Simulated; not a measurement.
Crystal: CaGe2Pd2.

```
CELL_PARAMETERS angstrom
-2.15458 2.15458 5.05605
2.15458 -2.15458 5.05605
2.15458 2.15458 -5.05605
ATOMIC_POSITIONS crystal
Pd 0.25000 0.75000 0.50000
Pd 0.75000 0.25000 0.50000
Ge 0.62379 0.62379 0.00000
Ge 0.37621 0.37621 0.00000
Ca 0.00000 0.00000 0.00000
```

The cell is a database's computed one.

```yaml
Program: an electronic-structure code
Task: relaxation of cell and atoms
Functional: LDA
Potentials_or_basis: built-in PAW
Cutoff: "420 eV (not typed: the program's choice for these potentials)"
k_mesh: 9 × 9 × 9
Occupations: fermi-dirac, width 0.05 eV
Spin: no spin polarisation
```

At the start: volume 18.78 Å³/atom.

Q: How do energy, volume and symmetry change on relaxing?

A: It ends after 6 steps and the volume is 17.79 Å³/atom (-5.3 %); space group I4/mmm (No. 139, to 0.05 Å).

Step by step:
```tsv
step	energy change (eV)	largest force (eV/Å)	volume (Å³)
1	0.0000	0.2941	93.89
2	-0.0835	0.1502	88.38
3	-0.0868	0.0336	89.11
4	-0.0872	0.0091	89.02
5	-0.0873	0.0048	88.95
6	-0.0864	0.0049	88.95
```

Final structure:
```xyz
5
Lattice="-2.1011 2.1011 5.0369 2.1011 -2.1011 5.0369 2.1011 2.1011 -5.0369" Properties=species:S:1:pos:R:3 pbc="T T T"
Pd    2.1011    0.0000    2.5184
Pd    0.0000    2.1011    2.5184
Ge    0.0000    0.0000    6.2685
Ge    0.0000    0.0000    3.8052
Ca    0.0000    0.0000    0.0000
```

Caveat: the plane-wave basis is chosen anew once the cell has moved, so the energies of steps on either side of that aren't comparable; the PAW data sets come from PBE, with cores solved anew for the run's functional, which leaves a small shift of forces and pressure.

The LDA cell relaxation behind this (5 atoms in its input) needed 62 s on 2 threads of Arm Neoverse V1, with a peak memory of 0.55 GiB. Launch command: `dft run input.yaml --threads 2 --pin off --max-ram 5632MiB --backend cpu --events-out ev --progress --plain --runs-dir out`. The host was shared, so the time is rough. The program was a development build.
